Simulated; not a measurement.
Ionic part of the dielectric constant of CsIO3 at 6 GPa, mode by mode

Method: DFT PBEsol, scalar-relativistic, plane waves, PAW. Settings: 420 eV plane-wave cutoff, Γ-centred 6×6×6 mesh, fixed occupations. No spin polarisation. Phonons by linear response, acoustic sum rule imposed.

It takes space group R3m (No. 160, trigonal). Conventional cell: a = 6.222 Å, b = 6.222 Å, c = 7.532 Å, α = 90.00°, β = 90.00°, γ = 120.00°. Around Cs (site symmetry 3m) lie 12 O at 3.02 to 3.18 Å. Around I (site symmetry 3m) lie 3 O at 1.83 Å. O (site symmetry m) has 1 I at 1.83 Å as nearest neighbours.

Spin–orbit coupling is left out, which matters for heavy elements. Other phases may be more stable at this pressure. The run warned that the force constants aren't converged on this k mesh, so the frequencies and all that is formed from them are rough.

The primitive cell has V = 84.19 Å³ and ε∞,zz = 4.236. Each polar mode adds Δε = (4.92064×10⁷/V)·S/ν² along z, with S its oscillator strength in e²/amu, ν in cm⁻¹ and V in Å³.

Task: From these modes, find each Δε and ε0,zz.
```tsv
ν (cm⁻¹)	S_zz (e²/amu)
115.1	0.01612
326.5	0.2983
692.0	0.4245
```

Result:
```
ν (cm⁻¹)    Δε
   115.1  0.71
   326.5  1.64
   692.0  0.52
```

The sum is 2.865, so ε0,zz = 7.10; the run's tensor has 7.10.

Task: Where do the longitudinal modes lie for a wave vector along z?

Result: At 121, 377, 737 cm⁻¹. The Lyddane–Sachs–Teller product Π(ν_LO/ν_TO)² = 1.68 matches ε0/ε∞ = 1.68.

Run time: the PBEsol phonon run behind this took 3.2 min of wall time on 2 threads (processor not recorded). The program was a development build.
